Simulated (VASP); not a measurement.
# CuNi (R-3m) in VASP: single point with RPBE

Aim: the single point of CuNi with RPBE.

Program: VASP 6.6.1. These are calculated values, not measurements. Logs are shortened: lines on timing, memory, paths and dates and some standing lists are left out, and cuts for length are marked.

### 1 The crystal as given

It takes space group R-3m (No. 166, trigonal). The conventional cell has a = 2.478 Å, b = 2.478 Å, c = 12.215 Å, α = 90.00°, β = 90.00°, γ = 120.00°. Cu (site symmetry -3m) has 6 Cu at 2.48 Å and 6 Ni at 2.49 Å as nearest neighbours. Ni (site symmetry -3m) has 6 Ni at 2.48 Å and 6 Cu at 2.49 Å as nearest neighbours.

The cell comes from a database or a generator and needn't be the stable form of this composition.

### 2 Single point, RPBE, collinear spin, ferromagnetic start

run.py reads:

```python
from ase import Atoms
from ase.calculators.vasp import Vasp
from ase.dft.bandgap import bandgap

atoms = Atoms(
    ['Cu', 'Ni'],
    cell=[[1.2389857026, 0.7153287289, 4.0715166638], [-1.2389857026, 0.7153287289, 4.0715166638], [0.0, -1.4306574578, 4.0715166638]],
    scaled_positions=[[0.0, 0.0, 0.0], [0.5, 0.5, 0.5]],
    pbc=True,
)
atoms.set_initial_magnetic_moments([0.6, 1.0])
calc = Vasp(
    directory='calc',
    xc='rpbe',
    pp='PBE',
    setups='recommended',
    prec='Accurate',
    encut=520,
    ediff=1e-06,
    ismear=0,
    sigma=0.1,
    lreal=False,
    lasph=True,
    nelm=120,
    algo='Normal',
    isif=2,
    lwave=False,
    lcharg=True,
    ispin=2,
    lorbit=11,
    lmaxmix=4,
    lelf=True,
    lvhar=True,
    kpts=[12, 12, 12],
    gamma=True,
)
atoms.calc = calc

print('energy (eV):', atoms.get_potential_energy())
print('free energy (eV):', atoms.get_potential_energy(force_consistent=True))
print('forces (eV/A):')
print(atoms.get_forces())
print('stress (eV/A^3, Voigt):', atoms.get_stress())
print('Fermi level (eV):', calc.get_fermi_level())
print('moment (muB):', atoms.get_magnetic_moment())
print('site moments (muB):', atoms.get_magnetic_moments())
gap, top, bottom = bandgap(calc)
print('band gap (eV):', gap, 'from (spin, k, band)', top, 'to', bottom)
```

Potentials or basis: VASP PAW PBE potentials, release 64 (Cu, Ni).

Command:

```console
python run.py
```

Standard output:

```text
energy (eV): -8.10310501
free energy (eV): -8.10637713
forces (eV/A):
[[ 0.  0.  0.]
 [-0. -0.  0.]]
stress (eV/A^3, Voigt): [-0.088596   -0.088596   -0.09254472 -0.         -0.          0.        ]
Fermi level (eV): 8.99695913
moment (muB): 0.0003794
site moments (muB): [-0.  0.]
band gap (eV): 0.0 from (spin, k, band) (None, None, None) to (None, None, None)
```

OUTCAR:

```text
ENCUT = 520.000000
   EDIFF = 1.00e-06
   GGA = RP
   PREC = Accurate
   ISIF = 2
   ISMEAR = 0
   ISPIN = 2
   LORBIT = 11
   NELM = 120
   LASPH = .TRUE.
   LREAL = .FALSE.

 ion  position               nearest neighbor table
   1  0.000  0.000  0.000-   2 2.49   2 2.49   2 2.49   2 2.49   2 2.49   2 2.49
   2  0.500  0.500  0.500-   1 2.49   1 2.49   1 2.49   1 2.49   1 2.49   1 2.49

  LATTYP: Found a trigonal (rhomboedric) cell.
 ALAT       =     4.3155565928
 COS(alpha) =     0.8351499994

  Lattice vectors:

 A1 = (   1.2389857026,   0.7153287289,   4.0715166638)
 A2 = (  -1.2389857026,   0.7153287289,   4.0715166638)
 A3 = (   0.0000000000,  -1.4306574578,   4.0715166638)

Analysis of symmetry for initial positions (statically):
=====================================================================
 Subroutine PRICEL returns:
 Original cell was already a primitive cell.

 Routine SETGRP: Setting up the symmetry group for a
 trigonal (rhombohedral) supercell.

 Subroutine GETGRP returns: Found 12 space group operations
 (whereof 12 operations were pure point group operations)
 out of a pool of 12 trial point group operations.

The static configuration has the point symmetry D_3d.

Analysis of symmetry for dynamics (positions and initial velocities):
=====================================================================
 Subroutine PRICEL returns:
 Original cell was already a primitive cell.

 Routine SETGRP: Setting up the symmetry group for a
 trigonal (rhombohedral) supercell.

 Subroutine GETGRP returns: Found 12 space group operations
 (whereof 12 operations were pure point group operations)
 out of a pool of 12 trial point group operations.

The dynamic configuration has the point symmetry D_3d.

Analysis of structural, dynamic, and magnetic symmetry:
=====================================================================
 Subroutine PRICEL returns:
 Original cell was already a primitive cell.

 Routine SETGRP: Setting up the symmetry group for a
 trigonal (rhombohedral) supercell.

 Subroutine GETGRP returns: Found 12 space group operations
 (whereof 12 operations were pure point group operations)
 out of a pool of 12 trial point group operations.

The overall configuration has the point symmetry D_3d.

 Subroutine INISYM returns: Found 12 space group operations
 (whereof 12 operations are pure point group operations),
 and found     1 'primitive' translations

----------------------------------------------------------------------------------------

                                     Primitive cell

  volume of cell :      21.6511

  direct lattice vectors                    reciprocal lattice vectors
     1.238985703  0.715328729  4.071516664     0.403555908  0.232993112  0.081869574
    -1.238985703  0.715328729  4.071516664    -0.403555908  0.232993112  0.081869574
     0.000000000 -1.430657458  4.071516664     0.000000000 -0.465986224  0.081869574

  length of vectors
     4.315556593  4.315556593  4.315556593     0.473123439  0.473123439  0.473123439

  position of ions in fractional coordinates (direct lattice)
     0.000000000  0.000000000  0.000000000
     0.500000000  0.500000000  0.500000000

  ion indices of the primitive-cell ions
   primitive index   ion index
                 1           1
                 2           2

----------------------------------------------------------------------------------------
[... 85 lines left out ...]
   ISMEAR =     0;   SIGMA  =   0.10  broadening in eV -4-tet -1-fermi 0-gaus
   EFERMI_NEDOS =   21; number of points for ismear=-14 and -15
   IALGO  =     38    algorithm
   IMIX   =      4    mixing-type and parameters
     AMIX     =   0.40;   BMIX     =  1.00
     AMIX_MAG =   1.60;   BMIX_MAG =  1.00
  volume/ion in A,a.u.               =      10.83        73.05
  Fermi-wavevector in a.u.,A,eV,Ry     =   1.620521  3.062342 35.730121  2.626090
  Thomas-Fermi vector in A             =   2.714447
   LORBIT       =     11    0 simple, 1 ext, 2 COOP (PROOUT), +10 PAW based schemes
   GGA     = RP    functional components
   LHFCALC =     F    Hartree Fock is set to
   AEXX    =    0.0000 exact exchange contribution
   IVDW    =     0    specifies the selected vdW correction
   LEPSILON=     F    determine dielectric tensor
   LRPA    =     F    only Hartree local field effects (RPA)
 spin polarized calculation
 Gauss-broadening in eV      SIGMA  =   0.10
  energy-cutoff  :      520.00
  volume of cell :       21.65
 maximum number of plane-waves:       595
   NGX = 15   NGY = 15   NGZ = 15

 number of electron      20.9999995 magnetization       0.0003794

 Free energy of the ion-electron system (eV)
  ---------------------------------------------------
  ext. energy  EPLUGINS =         0.00000000
  ---------------------------------------------------
  free energy    TOTEN  =        -8.10637713 eV

  energy without entropy =       -8.09983290  energy(sigma->0) =       -8.10310501

 E-fermi :   8.9970     XC(G=0): -13.1243

 val. band max:        8.9948185842   @ k =   0.5000   0.3333   0.3333
 cond. band min:       8.9986763648   @ k =  -0.4167   0.4167   0.3333
 fundamental gap:      0.0038577806
 Fermi energy:         8.9969591298

 spin component 1

 k-point     1 :       0.0000    0.0000    0.0000
  band No.  band energies     occupation
      1      -0.3269      1.00000
      2       4.0917      1.00000
      3       6.0753      1.00000
      4       6.0753      1.00000
      5       6.6601      1.00000
      6       6.6601      1.00000
      7       6.6855      1.00000
      8       7.6627      1.00000
      9       7.6627      1.00000
     10       8.3745      1.00000
     11       8.7239      0.99994
     12       8.7239      0.99994
     13      14.3063      0.00000
     14      31.2048      0.00000
[... 403 lines left out ...]
      4       5.7583      1.00000
      5       6.0670      1.00000
      6       6.2720      1.00000
      7       7.2481      1.00000
      8       7.9429      1.00000
      9       8.2379      1.00000
     10       8.4202      1.00000
     11      11.6453      0.00000
     12      12.0544      0.00000
     13      16.7132      0.00000
     14      18.7068      0.00000
     15      21.0229      0.00000

 [... further k-points ...]

 spin component 2

 k-point     1 :       0.0000    0.0000    0.0000
  band No.  band energies     occupation
      1      -0.3270      1.00000
      2       4.0917      1.00000
      3       6.0753      1.00000
      4       6.0753      1.00000
      5       6.6603      1.00000
      6       6.6603      1.00000
      7       6.6857      1.00000
      8       7.6631      1.00000
      9       7.6631      1.00000
     10       8.3745      1.00000
     11       8.7242      0.99994
     12       8.7242      0.99994
     13      14.3064      0.00000
     14      31.2047      0.00000
[... 403 lines left out ...]
      4       5.7584      1.00000
      5       6.0671      1.00000
      6       6.2722      1.00000
      7       7.2482      1.00000
      8       7.9431      1.00000
      9       8.2382      1.00000
     10       8.4206      1.00000
     11      11.6455      0.00000
     12      12.0545      0.00000
     13      16.7133      0.00000
     14      18.7069      0.00000
     15      21.0229      0.00000

 [... further k-points ...]
[... 5 lines left out ...]
  --------------------------------------------------------------------------------------
  -------------------------------------------------------------------------------------
  Total        1.9181977      1.9181977      2.0036917     -0.0000000      0.0000000      0.0000000
  in kB      141.9464417    141.9464417    148.2729916     -0.0000000      0.0000000      0.0000000
  external PRESSURE =     144.0552917 kB  Pullay stress =       0.0000000 kB

 VOLUME and BASIS-vectors are now :
 -----------------------------------------------------------------------------
  energy-cutoff  :      520.00
  volume of cell :       21.65
      direct lattice vectors                 reciprocal lattice vectors
     1.238985703  0.715328729  4.071516664     0.403555908  0.232993112  0.081869574
    -1.238985703  0.715328729  4.071516664    -0.403555908  0.232993112  0.081869574
     0.000000000 -1.430657458  4.071516664     0.000000000 -0.465986224  0.081869574

 POSITION                                       TOTAL-FORCE (eV/Angst)
 -----------------------------------------------------------------------------------
      0.00000      0.00000      0.00000         0.000000      0.000000      0.000000
      0.00000      0.00000      6.10727        -0.000000     -0.000000      0.000000
 -----------------------------------------------------------------------------------
    total drift:                               -0.000000      0.000000     -0.000000

  FREE ENERGIE OF THE ION-ELECTRON SYSTEM (eV)
  ---------------------------------------------------
  free  energy   TOTEN  =        -8.1063771303 eV

  energy  without entropy=       -8.0998328955  energy(sigma->0) =       -8.10310501

 total charge

# of ion       s       p       d       tot
------------------------------------------
    1        0.468   0.444   9.176  10.088
    2        0.491   0.480   8.368   9.339
--------------------------------------------------
tot          0.959   0.924  17.544  19.427

 magnetization (x)

# of ion       s       p       d       tot
------------------------------------------
    1       -0.000  -0.000  -0.000  -0.000
    2       -0.000  -0.000   0.000   0.000
--------------------------------------------------
tot         -0.000  -0.000   0.000   0.000
```

INCAR:

```text
ENCUT = 520.000000
SIGMA = 0.100000
EDIFF = 1.00e-06
ALGO = Normal
GGA = RP
PREC = Accurate
ISIF = 2
ISMEAR = 0
ISPIN = 2
LMAXMIX = 4
LORBIT = 11
NELM = 120
LASPH = .TRUE.
LCHARG = .TRUE.
LELF = .TRUE.
LVHAR = .TRUE.
LWAVE = .FALSE.
LREAL = .FALSE.
MAGMOM = 1*0.6000 1*1.0000
```

Run time: 3.2 min. Hardware: 1 thread of Intel Xeon Platinum 8488C (Sapphire Rapids), shared host; peak memory 0.28 GiB.

What came out:

* Free energy: -8.1064 eV
* Pressure: 14.4 GPa
* Band gap on the k mesh: none (metal or under the smearing width)
* Net moment: 0.00 μB per cell
* Valence electrons inside the program's atomic spheres: Cu 10.09; Ni 9.34

Stress tensor (GPa, compression positive):
```
14.19  0.00  0.00
 0.00 14.19  0.00
 0.00  0.00 14.83
```

Caveat: the PAW data sets were made with another functional, which shifts forces and pressure a little.

### 3 For comparison

An earlier run on the cell as given: functional PBE; potentials or basis VASP PAW PBE potentials, release 64 (Cu, Ni); cutoff 520 eV; k mesh 12 × 12 × 12; occupations fermi-dirac, width 0.05 eV; collinear spin, ferromagnetic start; starting moments [0.6, 1.0] μB.

* Pressure: 8.7 GPa
* Band gap on the k mesh: none (metal or under the smearing width)
* Net moment: 0.00 μB per cell
* Valence electrons inside the program's atomic spheres: Cu 10.10; Ni 9.35
